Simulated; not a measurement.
Crystal: EuNi2As2.

```
Eu As Ni
1.0
    -2.04372    2.04372    5.06339
     2.04372   -2.04372    5.06339
     2.04372    2.04372   -5.06339
Eu As Ni
1 2 2
Direct
  0.00000 0.00000 0.00000
  0.36460 0.36460 0.00000
  0.63540 0.63540 0.00000
  0.25000 0.75000 0.50000
  0.75000 0.25000 0.50000
```

The cell is a database's computed one.

Base run:

| Property | Result |
| --- | --- |
| Program | unnamed code |
| Functional | PBEsol |
| Potentials or basis | built-in PAW |
| Cutoff | 420 eV |
| Density cutoff | 1680 eV |
| k mesh | 7 × 7 × 7 |
| Occupations | fermi-dirac, width 0.05 eV |
| Spin | non-collinear spin, ferromagnetic start, spin-orbit coupling |
| Starting moments | [[7.0, 0.0, 0.0], [0.0, 0.0, 0.0], [0.0, 0.0, 0.0], [1.0, 0.0, 0.0], [1.0, 0.0, 0.0]] μB |

Its results: band gap on the k mesh none (metal or under the smearing width); pressure -3.8 GPa; net moment 6.73 μB per cell; largest force 0.148 eV/Å.

The run is repeated on the same cell with these changes: functional from PBEsol to LDA. What comes out?

Band gap on the k mesh none (metal or under the smearing width); pressure -7.3 GPa; net moment 6.73 μB per cell; largest force 0.055 eV/Å.

LDA binds more tightly than PBEsol, so the same cell stands under less pressure.

Caveats: without U or exact exchange the f levels are misplaced, which can close gaps and shift moments and volumes; the PAW data sets come from PBE, with cores solved anew for the run's functional, which leaves a small shift of forces and pressure.

Not every run made on this cell is shown here.

Wall times with 5 atoms in the input: LDA band structure with spin-orbit coupling, 5.2 min on 2 threads of Intel Xeon Platinum 8375C (Ice Lake); PBEsol band structure with spin-orbit coupling, 6.7 min on 2 threads of AMD EPYC 7R43 (Zen 3). The times give a sense of scale, and aren't a controlled comparison. The hosts were shared with other jobs. The program was a development build.
